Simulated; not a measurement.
Input for the program (plane-wave DFT, PAW):

```yaml
crystal:
  lattice:
    - [1.97955, -6.0472, 0.0]
    - [1.97955, 6.0472, 0.0]
    - [0.0, 0.0, 4.0315]
  atoms:
    - { symbol: Ti, position: [0.649, 0.351, 0.0] }
    - { symbol: Ti, position: [0.351, 0.649, 0.0] }
    - { symbol: Al, position: [0.0, 0.0, 0.0] }
    - { symbol: Al, position: [0.824, 0.176, 0.5] }
    - { symbol: Al, position: [0.176, 0.824, 0.5] }
    - { symbol: Al, position: [0.5, 0.5, 0.5] }
basis:
  ecutwfc: 420
kpoints:
  mp_grid: { grid: [6, 6, 6] }
hamiltonian:
  xc: pbesol
scf:
  occupations: { method: gaussian, width: 0.1 }
output:
  forces: true
  stress: true
  eigenvalues: true
relax:
  adjacent_minimum: "off"
  f_tol: 0.05
  max_steps: 80
  cell: { stress_tol: 0.5 }
```

Launched with
```bash
dft run input.yaml --threads 1 --pin off --max-ram 2560MiB --backend cpu --events-out ev --progress --plain --runs-dir out
```

Theory: DFT PBEsol, scalar-relativistic, plane waves, PAW.

From the run's log, abridged (iterations and final results):

```
SCF iter   1: F=—  HF=-7048.476611 eV  |F-HF|=—  |Δ(HF+E_count)|=         —  Δρ=4.44e-3  dr2=1.29e-2  ethr=1.77e-3  ⟨swp⟩=6.1  Hψ=6234  notcnv=0
SCF iter   2: F=—  HF=-7048.473682 eV  |F-HF|=—  |Δ(HF+E_count)|=   2.93e-3  Δρ=2.03e-3  dr2=3.60e-3  ethr=3.57e-5  ⟨swp⟩=2.6  Hψ=2432  notcnv=0  defer=8
SCF iter   3: F=—  HF=-7048.473039 eV  |F-HF|=—  |Δ(HF+E_count)|=   6.44e-4  Δρ=5.25e-4  dr2=4.04e-4  ethr=1.00e-5  ⟨swp⟩=2.7  Hψ=1765  notcnv=0  defer=8
SCF iter   4: F=—  HF=-7048.472964 eV  |F-HF|=—  |Δ(HF+E_count)|=   7.42e-5  Δρ=5.92e-5  dr2=5.55e-6  ethr=1.12e-6  ⟨swp⟩=2.0  Hψ=1612  notcnv=0  defer=8
SCF iter   5: F=—  HF=-7048.473095 eV  |F-HF|=—  |Δ(HF+E_count)|=   1.31e-4  Δρ=1.87e-5  dr2=3.13e-7  ethr=1.54e-8  ⟨swp⟩=2.0  Hψ=1678  notcnv=0  defer=8
SCF iter   6: F=-7048.473095 eV  HF=-7048.473095 eV  |F-HF|=7.31e-9  |Δ(HF+E_count)|=   4.56e-8  Δρ=3.61e-6  dr2=1.35e-8  ethr=2.78e-10  ⟨swp⟩=7.8  Hψ=4923  notcnv=0
SCF 1 converged in 6 iterations: F = -7048.473095 eV  dr2 = 1.35e-8
relax step   1: F+E_penalty+E_count = -7048.47309501 eV  Δ(F+E_penalty+E_count) = +0.000e0 eV  max|allowed force component| = 8.440e-1 eV/Å  Δτ_max = 0.0000 Å  P = -2.770 GPa  Ω = 96.520 Å³  (6 SCF iters, dr2 threshold 1.00e-7 eV, accepted)
Crystal: 6 atoms, lattice volume = 89.524 Å³
Basis set: ecut = 420 eV, 1761 PW (Γ), exchange–correlation on 90×90×54 points (8 copies of the dense FFT grid, shifted against one another)
Initial density: handed on by an earlier stage of this run
Initial wavefunctions: those handed on with the density
SCF iter   1: F=—  HF=-7048.638337 eV  |F-HF|=—  |Δ(HF+E_count)|=         —  Δρ=2.03e-2  dr2=1.08e0  ethr=2.99e-3  ⟨swp⟩=1.0  Hψ=7606  notcnv=0
SCF iter   2: F=—  HF=-7048.502002 eV  |F-HF|=—  |Δ(HF+E_count)|=   1.36e-1  Δρ=1.11e-2  dr2=4.01e-1  ethr=2.99e-3  ⟨swp⟩=1.4  Hψ=1286  notcnv=0
SCF iter   3: F=—  HF=-7048.420566 eV  |F-HF|=—  |Δ(HF+E_count)|=   8.14e-2  Δρ=1.33e-3  dr2=3.59e-3  ethr=1.11e-3  ⟨swp⟩=2.0  Hψ=1938  notcnv=0  defer=6
SCF iter   4: F=—  HF=-7048.419806 eV  |F-HF|=—  |Δ(HF+E_count)|=   7.59e-4  Δρ=5.54e-4  dr2=2.83e-4  ethr=9.98e-6  ⟨swp⟩=2.4  Hψ=2150  notcnv=0  defer=6
SCF iter   5: F=—  HF=-7048.419783 eV  |F-HF|=—  |Δ(HF+E_count)|=   2.30e-5  Δρ=1.28e-4  dr2=1.92e-5  ethr=7.87e-7  ⟨swp⟩=2.0  Hψ=1603  notcnv=0  defer=6
SCF iter   6: F=—  HF=-7048.419779 eV  |F-HF|=—  |Δ(HF+E_count)|=   4.18e-6  Δρ=3.11e-5  dr2=9.19e-7  ethr=5.33e-8  ⟨swp⟩=2.6  Hψ=2004  notcnv=0  defer=6
SCF iter   7: F=-7048.419779 eV  HF=-7048.419779 eV  |F-HF|=1.27e-8  |Δ(HF+E_count)|=   3.24e-7  Δρ=4.39e-6  dr2=2.24e-8  ethr=1.67e-9  ⟨swp⟩=7.3  Hψ=5069  notcnv=0
SCF 2 converged in 7 iterations: F = -7048.419779 eV  dr2 = 2.24e-8
relax step   2: F+E_penalty+E_count = -7048.41977870 eV  Δ(F+E_penalty+E_count) = +5.332e-2 eV  max|allowed force component| = 1.258e0 eV/Å  Δτ_max = 0.1832 Å  P = +5.548 GPa  Ω = 89.524 Å³  energy of the carried Pulay correction = +2.007e-3 eV  (7 SCF iters, dr2 threshold 6.00e-7 eV, rejected (line search))
Crystal: 6 atoms, lattice volume = 93.744 Å³
Basis set: ecut = 420 eV, 1843 PW (Γ), exchange–correlation on 90×90×54 points (8 copies of the dense FFT grid, shifted against one another)
SCF iter   1: F=—  HF=-7048.678604 eV  |F-HF|=—  |Δ(HF+E_count)|=         —  Δρ=1.31e-2  dr2=4.65e-1  ethr=1.29e-3  ⟨swp⟩=1.0  Hψ=7467  notcnv=0
SCF iter   2: F=—  HF=-7048.621933 eV  |F-HF|=—  |Δ(HF+E_count)|=   5.67e-2  Δρ=6.90e-3  dr2=1.64e-1  ethr=1.29e-3  ⟨swp⟩=2.0  Hψ=1547  notcnv=0
SCF iter   3: F=—  HF=-7048.589381 eV  |F-HF|=—  |Δ(HF+E_count)|=   3.26e-2  Δρ=1.14e-3  dr2=4.32e-3  ethr=4.57e-4  ⟨swp⟩=2.0  Hψ=1915  notcnv=0
SCF iter   4: F=—  HF=-7048.588483 eV  |F-HF|=—  |Δ(HF+E_count)|=   8.98e-4  Δρ=3.84e-4  dr2=1.26e-4  ethr=1.20e-5  ⟨swp⟩=2.3  Hψ=1957  notcnv=0
SCF iter   5: F=—  HF=-7048.588460 eV  |F-HF|=—  |Δ(HF+E_count)|=   2.30e-5  Δρ=8.53e-5  dr2=7.09e-6  ethr=3.50e-7  ⟨swp⟩=2.0  Hψ=1611  notcnv=0
SCF iter   6: F=—  HF=-7048.588537 eV  |F-HF|=—  |Δ(HF+E_count)|=   7.78e-5  Δρ=2.00e-5  dr2=3.70e-7  ethr=1.97e-8  ⟨swp⟩=2.3  Hψ=1960  notcnv=0
SCF iter   7: F=—  HF=-7048.588539 eV  |F-HF|=—  |Δ(HF+E_count)|=   1.83e-6  Δρ=3.38e-6  dr2=9.56e-9  ethr=1.03e-9  ⟨swp⟩=2.0  Hψ=1978  notcnv=0
SCF iter   8: F=-7048.588539 eV  HF=-7048.588539 eV  |F-HF|=1.79e-10  |Δ(HF+E_count)|=  9.55e-10  Δρ=6.52e-7  dr2=3.22e-10  ethr=1.67e-11  ⟨swp⟩=6.5  Hψ=4370  notcnv=0
the search or the solves at the SCF's close seem to have found levels that the self-consistency loop had missed (the run counts 1). By its estimate they hold under 1e-12 electrons; where the run keeps them, the occupations were computed again with them
SCF 3 converged in 8 iterations: F = -7048.588539 eV  dr2 = 3.22e-10
relax step   3: F+E_penalty+E_count = -7048.58853921 eV  Δ(F+E_penalty+E_count) = -1.154e-1 eV  max|allowed force component| = 1.455e-1 eV/Å  Δτ_max = 0.0738 Å  P = -0.304 GPa  Ω = 93.744 Å³  energy of the carried Pulay correction = +7.789e-4 eV  (8 SCF iters, accepted)
Crystal: 6 atoms, lattice volume = 93.258 Å³
SCF iter   1: F=—  HF=-7048.593626 eV  |F-HF|=—  |Δ(HF+E_count)|=         —  Δρ=1.81e-3  dr2=6.12e-3  ethr=1.69e-5  ⟨swp⟩=1.0  Hψ=6063  notcnv=0
SCF iter   2: F=—  HF=-7048.592781 eV  |F-HF|=—  |Δ(HF+E_count)|=   8.46e-4  Δρ=9.63e-4  dr2=2.32e-3  ethr=1.69e-5  ⟨swp⟩=1.0  Hψ=1250  notcnv=0
SCF iter   3: F=—  HF=-7048.592267 eV  |F-HF|=—  |Δ(HF+E_count)|=   5.14e-4  Δρ=1.39e-4  dr2=4.59e-5  ethr=6.44e-6  ⟨swp⟩=2.0  Hψ=1617  notcnv=0
SCF iter   4: F=—  HF=-7048.592336 eV  |F-HF|=—  |Δ(HF+E_count)|=   6.87e-5  Δρ=5.39e-5  dr2=2.35e-6  ethr=1.27e-7  ⟨swp⟩=2.0  Hψ=1721  notcnv=0
SCF iter   5: F=-7048.592335 eV  HF=-7048.592335 eV  |F-HF|=1.21e-7  |Δ(HF+E_count)|=   4.20e-7  Δρ=1.29e-5  dr2=1.73e-7  ethr=6.52e-9  ⟨swp⟩=2.2  Hψ=1637  notcnv=0
SCF iter   6: F=-7048.592335 eV  HF=-7048.592335 eV  |F-HF|=3.77e-9  |Δ(HF+E_count)|=   4.37e-8  Δρ=2.83e-6  dr2=7.63e-9  ethr=4.82e-10  ⟨swp⟩=2.1  Hψ=4139  notcnv=0
SCF 4 converged in 6 iterations: F = -7048.592335 eV  dr2 = 7.63e-9
relax step   4: F+E_penalty+E_count = -7048.59233515 eV  Δ(F+E_penalty+E_count) = -3.796e-3 eV  max|allowed force component| = 2.354e-2 eV/Å  Δτ_max = 0.0164 Å  P = +0.191 GPa  Ω = 93.258 Å³  energy of the carried Pulay correction = +9.175e-4 eV  (6 SCF iters, dr2 threshold 6.00e-7 eV, accepted)
Initial wavefunctions: pseudopotential atomic-orbital guess (no wavefunctions were taken with the density)
SCF iter   1: F=—  HF=-7048.591497 eV  |F-HF|=—  |Δ(HF+E_count)|=         —  Δρ=2.51e-5  dr2=8.47e-8  ethr=1.25e-7  ⟨swp⟩=2.8  Hψ=9165  notcnv=0
SCF iter   2: F=—  HF=-7048.591579 eV  |F-HF|=—  |Δ(HF+E_count)|=   8.21e-5  Δρ=1.31e-5  dr2=2.01e-8  ethr=2.35e-10  ⟨swp⟩=2.0  Hψ=1767  notcnv=0
SCF iter   3: F=-7048.591579 eV  HF=-7048.591579 eV  |F-HF|=1.46e-10  |Δ(HF+E_count)|=   3.63e-8  Δρ=1.47e-6  dr2=6.61e-10  ethr=5.59e-11  ⟨swp⟩=2.4  Hψ=1697  notcnv=0
SCF iter   4: F=-7048.591579 eV  HF=-7048.591579 eV  |F-HF|=4.91e-11  |Δ(HF+E_count)|=  2.81e-10  Δρ=2.93e-7  dr2=9.37e-11  ethr=1.84e-12  ⟨swp⟩=3.0  Hψ=2221  notcnv=0
SCF iter   5: F=-7048.591579 eV  HF=-7048.591579 eV  |F-HF|=9.09e-13  |Δ(HF+E_count)|=  1.27e-11  Δρ=7.37e-8  dr2=4.04e-12  ethr=1.00e-12  ⟨swp⟩=1.0  Hψ=1249  notcnv=0
SCF iter   6: F=-7048.591579 eV  HF=-7048.591579 eV  |F-HF|=9.09e-13  |Δ(HF+E_count)|=  1.82e-12  Δρ=1.75e-8  dr2=2.35e-13  ethr=1.00e-12  ⟨swp⟩=1.0  Hψ=2704  notcnv=0
SCF 5 converged in 6 iterations: F = -7048.591579 eV  dr2 = 2.35e-13
SCF converged after 6 iterations
Free energy (F): -7048.591579 eV
Harris-Foulkes:  -7048.591579 eV  (|F-HF|=9.09e-13)
Internal energy: -7048.575292 eV  (E = F + TS)
E sigma→0 (E₀):  -7048.583435 eV
Entropy (-TS):   -0.016288 eV (-2.715 meV/atom)
Fermi energy:    10.497933 eV
--- Per-component energies (eV) ---
  E_band       = -310.398334
  E_kinetic    = 642.765556
  E_local      = -2323.949093  (includes V_loc(G=0)·N_el)
  E_nonlocal   = 62.629364
  E_hartree    = 1014.765655
  E_xc         = -353.979205
  E_vxc        = -363.482824  (∫ρ·V_xc dr)
  E_paw        = -3865.937880  (= ΣΔE_a)
  E_vpaw       = -357.892885  (= ΣTr[D̂ρ^β])
  E_aug_tail   = 0.000222  (compensation charges beyond the density's cutoff)
  E_ewald      = -2225.225237
  E_core_change = 0.355325  (= ΣΔE_core)
  E_smearing   = -0.016288  (= −TS)
--- Forces (eV/Å), atoms counted from 1 ---
  atom   1  Ti     0.00000000     0.01120893     0.00000000
  atom   2  Ti     0.00000000    -0.01120893     0.00000000
  atom   3  Al     0.00000000     0.00000000     0.00000000
  atom   4  Al     0.00000000    -0.02331705     0.00000000
  atom   5  Al     0.00000000     0.02331705     0.00000000
  atom   6  Al     0.00000000     0.00000000     0.00000000
--- Stress (GPa, compression-positive) ---
        0.162189       0.000000       0.000000
        0.000000       0.201457       0.000000
        0.000000       0.000000       0.160835
  P = ⅓ Tr σ = 0.1748 GPa (1.748 kbar)
--- Band table (eV; the first three rows and the last of 52) ---
  k-point 0: bands = ["-45.9109", "-45.8788", "-22.3844", "-22.3490", "-22.3435", "-22.3196", "-22.2158", "-22.1732", "0.3636", "4.4023", "4.4948", "8.2456", "8.6165", "8.7428", "8.8855", "9.7570", "9.9537", "10.0003", "10.8598", "11.0499", "11.3550", "11.5030", "11.5399", "13.4864"]
  k-point 1: bands = ["-45.9107", "-45.8787", "-22.3897", "-22.3533", "-22.3429", "-22.3192", "-22.2155", "-22.1729", "0.6310", "4.5226", "4.7423", "6.6050", "8.6603", "8.8522", "9.0149", "9.6431", "9.8407", "10.4995", "10.6567", "10.8113", "11.2182", "11.6406", "12.4036", "13.5435"]
  k-point 2: bands = ["-45.9103", "-45.8783", "-22.4003", "-22.3617", "-22.3416", "-22.3185", "-22.2150", "-22.1723", "1.3993", "4.4125", "5.1002", "5.4373", "7.9496", "8.2640", "9.1245", "9.3597", "10.4252", "10.5216", "10.6722", "10.9858", "11.2730", "11.7978", "12.6542", "12.7575"]
  k-point 51: bands = ["-45.9092", "-45.8790", "-22.4033", "-22.3682", "-22.3240", "-22.3194", "-22.2134", "-22.1894", "2.8216", "3.4545", "3.7349", "5.5984", "8.3015", "8.3798", "8.5025", "9.6496", "10.5693", "11.3311", "11.4333", "11.8679", "11.9746", "12.2409", "12.2578", "12.6784"]
--- Relaxed structure (4 steps of the walk, 3 accepted, 1 SCFs on fresh bases) ---
  F+E_penalty+E_count = -7048.59157939 eV   max|allowed force component| = 2.332e-2 eV/Å   (the final SCF, on the basis selected at the relaxed cell)
  cell:  # Å, volume = 93.2578 Å³
    - [1.94795848, -6.02217004, 0.0]
    - [1.94795848, 6.02217004, 0.0]
    - [0.0, 0.0, 3.97486453]
  atoms:
    - { symbol: Ti, position: [0.65645547, 0.34354452, 0.0] }
    - { symbol: Ti, position: [0.34354452, 0.65645547, 0.0] }
    - { symbol: Al, position: [0.0, 0.0, 0.0] }
    - { symbol: Al, position: [0.82702650, 0.17297349, 0.5] }
    - { symbol: Al, position: [0.17297349, 0.82702650, 0.5] }
    - { symbol: Al, position: [0.5, 0.5, 0.5] }
```

The relaxation met its thresholds.

Time: 41 s on 1 thread of Arm Neoverse V2 (shared host), peak memory 0.42 GiB.

The k mesh is coarse.